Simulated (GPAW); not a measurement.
Runs of GPAW 26.7.0 on C. The structure is hexagonal, space group P6_3/mmc (No. 194). Conventional cell: a = 2.522 Å, b = 2.522 Å, c = 8.237 Å, α = 90.00°, β = 90.00°, γ = 120.00°. Around C (site symmetry 3m) lie 4 C at 1.54 Å. Around C (site symmetry 3m) lie 4 C at 1.54 Å. This is a hexagonal form of diamond, not graphite.

```csv
task,level,potentials or basis,cell,band path,band points,eigensolver,optimizer,fmax,gap on the mesh (eV),pressure (GPa),relaxed volume (Å³/atom),largest force (eV/Å)
band structure,PW91,"PAW data sets generated in the run's folder for this functional, pw",as given,"GMKGALHA,LM,KH",100,-,-,-,4.46,1.4,-,0.33
relaxation of cell and atoms,BLYP+D3(BJ),"PAW data sets generated in the run's folder for this functional, pw",relaxed,-,-,davidson,BFGS,0.02 eV/Å,4.89,-0.1,(a),0.01
band structure,MS2,"GPAW PAW data sets (gpaw-data 1.2.1), pw",as given,"GMKGALHA,LM,KH",60,-,-,-,(b),-6.1,-,0.33
relaxation of cell and atoms,SOGGA,"PAW data sets generated in the run's folder for this functional, pw",relaxed,-,-,-,LBFGS,0.02 eV/Å,4.44,0.2,5.60,0.01
relaxation of cell and atoms,PBEsol+D3,"PAW data sets generated in the run's folder for this functional, pw",relaxed,-,-,-,BFGS,0.05 eV/Å,4.44,0.3,5.58,0.01
```

Alike in all rows: no spin polarisation; k mesh 7 × 7 × 2; cutoff (eV) 800; smearing fermi-dirac 0.05 eV.

Problem. Estimate the missing entries.

Solution. (a) 5.68; (b) 4.99.

Caveats: the real-space grid changes only in steps as the cell moves (some runs); an odd mesh through Γ misses points on the zone boundary, where band edges often lie (some runs); the PAW data sets were made with another functional, which shifts forces and pressure a little (some runs).

Runs at the PBE level aren't shown here.

Wall times with 8 atoms in the input: PW91 band structure, 81 s; BLYP+D3(BJ) cell relaxation, 89 s; SOGGA cell relaxation, 91 s; PBEsol+D3 cell relaxation, 1.8 min; MS2 band structure, 3.6 min. They ran on one thread of Intel Xeon 6975P-C (Granite Rapids) or Intel Xeon Platinum 8488C (Sapphire Rapids). The times give a sense of scale, and aren't a controlled comparison. The hosts were shared with other jobs, which can slow a run.
